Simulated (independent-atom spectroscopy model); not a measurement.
# Electron backscattering and penetration of CaSb₂O₆

Material: CaSb₂O₆, density 5.277 g/cm³ (from a cell in the Crystallography Open Database). Simulated by single-scattering Monte Carlo in a thick homogeneous target (6000 tracks per energy, so values carry statistical noise): Dirac partial-wave elastic cross sections of free atoms and continuous slowing down by the Joy-Luo formula, without straggling or secondary electrons. Tracks are followed down to 3 % of the beam energy or 100 eV, whichever is larger.

Beam tilt 45° from the normal.

```tsv
beam (keV)	backscatter coefficient	mean exit energy / beam energy	depth holding 99 % of tracks (nm)	median deposition depth (nm)	radius holding 90 % of exits (nm)
3	0.38	0.70	80	22	49
5	0.40	0.71	170	48	110
30	0.43	0.74	3200	900	1900
```

Run: 1.2 s of CPU time on 1 thread of Intel(R) Xeon(R) Processor @ 2.60GHz (shared host), peak memory 0.87 GiB.
